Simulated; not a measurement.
# NaFeO2: the effect of functional

The system is NaFeO2.

```xyz
4
Lattice="1.5090 0.8712 5.3371 -1.5090 0.8712 5.3371 0.0000 -1.7424 5.3371" Properties=species:S:1:pos:R:3 pbc="T T T"
Fe    0.0000    0.0000    8.0056
Na    0.0000    0.0000    0.0000
O     0.0000    0.0000    3.7604
O     0.0000    0.0000   12.2508
```

The cell is a database's computed one.

Alike in all runs:

```yaml
Program: an electronic-structure code
Task: band structure
Potentials_or_basis: built-in PAW
k_mesh: 7 × 7 × 7
Occupations: fermi-dirac, width 0.05 eV
Spin: collinear spin, ferromagnetic start
Starting_moments: "[3.0, 0.0, 0.0, 0.0] μB"
```

```tsv
functional	cutoff	pressure (GPa)	moment (μB)
LDA	420 eV (not typed: the program's choice for these potentials)	?	?
PBEsol	420 eV (not typed: the program's choice for these potentials)	-1.0	4.73
RPBE	420 eV (not typed: the program's choice for these potentials)	10.3	4.91
revPBE	420 eV (not typed: the program's choice for these potentials)	9.1	4.89
BLYP	420 eV (not typed: the program's choice for these potentials)	-9.4	1.00
r2SCAN	500 eV (not typed: the program's choice for these potentials)	0.3	5.00
```

Q: What does the run with functional LDA give?

A: Pressure -9.3 GPa; moment 4.29 μB.

Caveats: a cell with one magnetic atom can't hold antiferromagnetic order, which such compounds often take; the PAW data sets come from PBE, with cores solved anew for the run's functional, which leaves a small shift of forces and pressure; the magnetic or orbital state may not be the lowest (some runs).

Runs at the PBE level aren't shown here.

Wall-clock times with 4 atoms in the input: RPBE band structure, 6.8 s; PBEsol band structure, 6.8 s; revPBE band structure, 8.9 s; LDA band structure, 14 s; r2SCAN band structure, 17 s; BLYP band structure, 26 s. They ran on 2 threads of Arm Neoverse V2. Launch command: `dft run input.yaml --threads 2 --pin off --max-ram 5632MiB --backend cpu --events-out ev --progress --plain --runs-dir out`. Each time covers all that its run computed. The hosts were shared with other jobs. The program was a development build.
